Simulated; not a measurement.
Density of states of C (Fd-3m, a = 3.571 Å, b = 3.571 Å, c = 3.571 Å, α = 90.00°, β = 90.00°, γ = 90.00°), in states per eV and primitive cell, averaged over bins of 0.3 eV. Method: DFT PBE, scalar-relativistic, plane waves, PAW.

Plane waves to 420 eV, a k mesh through Γ of 12×12×12 on the computed 2-atom cell and Gaussian smearing (0.02 eV); no spin polarisation.

The cell is relaxed at this level. The states (both spins) are summed by tetrahedra on a 18×18×18 mesh at the self-consistent density. Energies are bin centres; the table starts no lower than −8 eV and ends at 6 eV, or lower where the solved bands end.

The gap is 4.13 eV at this level, with the zero inside it.

| E − E_F (eV) | total | C 2p | C 2s |
| --- | --- | --- | --- |
| -7.90 | 0.78 | 0.73 | 0.05 |
| -7.60 | 0.76 | 0.72 | 0.05 |
| -7.30 | 0.75 | 0.71 | 0.04 |
| -7.00 | 0.73 | 0.69 | 0.04 |
| -6.70 | 0.71 | 0.68 | 0.03 |
| -6.40 | 0.71 | 0.67 | 0.03 |
| -6.10 | 0.69 | 0.66 | 0.03 |
| -5.80 | 0.68 | 0.65 | 0.02 |
| -5.50 | 0.66 | 0.64 | 0.02 |
| -5.20 | 0.65 | 0.63 | 0.02 |
| -4.90 | 0.58 | 0.56 | 0.01 |
| -4.60 | 0.43 | 0.42 | 0.01 |
| -4.30 | 0.35 | 0.34 | 0.01 |
| -4.00 | 0.29 | 0.28 | 0.01 |
| -3.70 | 0.24 | 0.24 | 0.01 |
| -3.40 | 0.20 | 0.19 | 0.00 |
| -3.10 | 0.16 | 0.15 | 0.00 |
| -2.80 | 0.12 | 0.12 | 0.00 |
| -2.50 | 0.08 | 0.08 | 0.00 |
| -2.20 | 0.03 | 0.03 | 0.00 |
| -1.90 | 0.00 | 0.00 | 0.00 |
| -1.60 | 0.00 | 0.00 | 0.00 |
| -1.30 | 0.00 | 0.00 | 0.00 |
| -1.00 | 0.00 | 0.00 | 0.00 |
| -0.70 | 0.00 | 0.00 | 0.00 |
| -0.40 | 0.00 | 0.00 | 0.00 |
| -0.10 | 0.00 | 0.00 | 0.00 |
| 0.20 | 0.00 | 0.00 | 0.00 |
| 0.50 | 0.00 | 0.00 | 0.00 |
| 0.80 | 0.00 | 0.00 | 0.00 |
| 1.10 | 0.00 | 0.00 | 0.00 |
| 1.40 | 0.00 | 0.00 | 0.00 |
| 1.70 | 0.00 | 0.00 | 0.00 |
| 2.00 | 0.00 | 0.00 | 0.00 |
| 2.30 | 0.07 | 0.04 | 0.03 |
| 2.60 | 0.15 | 0.08 | 0.06 |
| 2.90 | 0.23 | 0.12 | 0.09 |
| 3.20 | 0.31 | 0.18 | 0.11 |
| 3.50 | 0.39 | 0.24 | 0.11 |
| 3.80 | 0.46 | 0.29 | 0.12 |
| 4.10 | 0.51 | 0.33 | 0.12 |
| 4.40 | 0.55 | 0.36 | 0.13 |
| 4.70 | 0.60 | 0.40 | 0.13 |
| 5.00 | 0.65 | 0.44 | 0.13 |
| 5.30 | 0.71 | 0.50 | 0.13 |
| 5.60 | 0.81 | 0.58 | 0.13 |

The columns after the total are the Löwdin projections on the occupied valence shells of the potentials. The rest of the total lies in shells that are empty in the free atom, which aren't projected, and between the atoms.

Cost: of two timed runs behind this (inputs of 2 to 4 atoms), the shorter took 2.5 s of wall time and the longer 18 s, on one thread of Arm Neoverse V2 (where recorded). Of these: PBE single point, 18 s. Launch command of the longer: `dft run input.yaml --threads 1 --pin off --max-ram 2560MiB --backend cpu --events-out ev --progress --plain --runs-dir out`. Some hosts were shared with other jobs. The program was a development build.
